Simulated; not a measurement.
An input for a plane-wave PAW code:

```yaml
crystal:
  lattice:
    - [3.1923367809, 0.0, 0.0]
    - [0.0, 3.8605156076, 0.0386051561]
    - [0.0, 0.080296465, 8.029646503]
  atoms:
    - { symbol: Cl, position: [0.0, 0.5, 0.6845135676] }
    - { symbol: Cl, position: [0.5, 0.0, 0.3154864324] }
    - { symbol: Cr, position: [0.0, 0.0, 0.1046845657], spin: 2.69 }
    - { symbol: Cr, position: [0.5, 0.5, 0.8953154343], spin: 2.69 }
    - { symbol: O, position: [0.5, 0.0, 0.9487221096] }
    - { symbol: O, position: [0.0, 0.5, 0.0512778904] }
basis:
  ecutwfc: 500
  ecutrho_ratio: 4
kpoints:
  mp_grid: { grid: [10, 8, 4] }
hamiltonian:
  xc: r2scan
scf:
  occupations: { method: gaussian, width: 0.05 }
output:
  forces: true
  stress: true
  eigenvalues: true
  populations: true
magnetization:
  spin_polarized: true
```

Launched as:
```sh
dft run input.yaml --threads 4 --pin off --max-ram 7168MiB --backend cpu --events-out ev --progress --plain --runs-dir out
```

The chain of runs began from a structure of the Materials Project database, expanded in volume; all values here are this work's own. Such entries can be computed or ordered models and not known phases.

The output:

```
Pseudopotentials: kind: paw
Pseudopotential: Cl, paw, valence charge 7, recommended cutoff 500 eV (meta_gga), Cl.paw
Pseudopotential: Cr, paw, valence charge 14, recommended cutoff 500 eV (meta_gga), Cr.paw
Pseudopotential: O, paw, valence charge 6, recommended cutoff 500 eV (meta_gga), O.paw
Crystal: 6 atoms, lattice volume = 98.948 Å³
Basis set: ecut = 500 eV, 2509 PW (Γ), exchange–correlation on 96×120×240 points (64 copies of the dense FFT grid, shifted against one another)
Bands: 36, of which v1, the nominal top of the filled ones, is band 27 counted from 1 (26 counted from 0)
Symmetry: 4 space group operations
Space group: P21/m (ITA 11), of the structure as read, at distance tolerance 4.6e-5 Å
Magnetic group: BNS 11.50 (UNI 57), of the structure as read, at distance tolerance 4.6e-5 Å
k-points: 108 of 320
Initial density: superposition of atomic densities (chi_scale 0.1, normalization cell, long waves kept (reshape's long-wave potential 0.74 eV rms))
Starting moments: Σ|m| = 5.38 μB on 2 of 6 sites
Initial wavefunctions: pseudopotential atomic-orbital guess
Functional: x = r2scan, c = r2scan; τ floored in thin density (d = 2e-4 eV/Å³)
```

SCF trace (energy estimate counted from the last row):
```tsv
iteration	ΔE (eV)	density residual (eV)	M (μB)
1	-1.295	2.03e1	5.945
2	-0.564	8.55e0	6.000
3	0.078	1.80e0	6.000
4	0.030	4.72e-1	6.000
5	0.005	8.30e-2	6.000
6	0.006	1.85e-2	6.000
7	0.005	1.13e-2	6.000
8	1.5e-03	3.33e-3	6.000
9	1.4e-04	1.01e-3	6.000
10	4.6e-05	2.19e-4	6.000
11	4.5e-05	1.60e-5	6.000
12	1.7e-05	7.64e-6	6.000
13	1.0e-06	1.82e-6	6.000
14	0.000	3.11e-7	6.000
15	0.000	6.54e-8	6.000
```

```
SCF 1 converged in 15 iterations: F = -10076.504246 eV  dr2 = 6.54e-8
SCF converged after 15 iterations
Magnetization: 6.0000 μB (30.0000 up, 24.0000 down)
Absolute magnetization: 6.1728 μB (∫|ρ↑−ρ↓|, with the PAW one-centre terms)
Per-site moments (μB) at R_I (Å): [(0.00829, 0.95973), (0.00829, 0.95973), (2.43874, 0.81222), (2.43874, 0.81222), (0.01832, 0.81222), (0.01832, 0.81222)]
Free energy (F): -10076.504246 eV
E sigma→0 (E₀):  -10076.504246 eV
Fermi energy:    6.929332 eV
--- Forces (eV/Å), atoms counted from 1 ---
  atom   1  Cl     0.00000000     0.03117137     0.00084727
  atom   2  Cl     0.00000000    -0.03117137    -0.00084727
  atom   3  Cr     0.00000000    -0.17063470     0.00674667
  atom   4  Cr     0.00000000     0.17063470    -0.00674667
  atom   5  O      0.00000000     0.05699431     0.00057682
  atom   6  O      0.00000000    -0.05699431    -0.00057682
--- Stress (GPa, compression-positive) ---
       -0.008102       0.000000       0.000000
        0.000000       0.026939      -0.845111
        0.000000      -0.845122      -0.003748
  P = ⅓ Tr σ = 0.0050 GPa (0.050 kbar)
--- Löwdin populations: 6 sites ---
  site symbol       q [e]    m [muB]
     0     Cl      7.2964     0.0260
     1     Cl      7.2964     0.0260
     2     Cr     12.7608     2.8817
     3     Cr     12.7608     2.8817
     4      O      6.7927     0.0374
     5      O      6.7927     0.0374
```

In short (r²SCAN): pressure 0.0 GPa, gap on the mesh 1.58 eV, site spin moments Cr 2.44 μB, largest force component 0.171 eV/Å.

It ran for 45 s on 4 threads of Arm Neoverse V1 (shared host), peak memory 1.1 GiB.

Kohn–Sham gaps of semilocal functionals lie under measured ones, often by a third or more. The run wasn't fully tested for a lower electronic state. Site moments are of spin, integrated over atomic spheres. The structure is built of weakly bound layers, and this functional has no dispersion term, so their spacing and all that hangs on it (volume, the soft elastic constants, low modes, dielectric constants) are poorly given. The moments were started parallel, and the real magnetic order may be another.
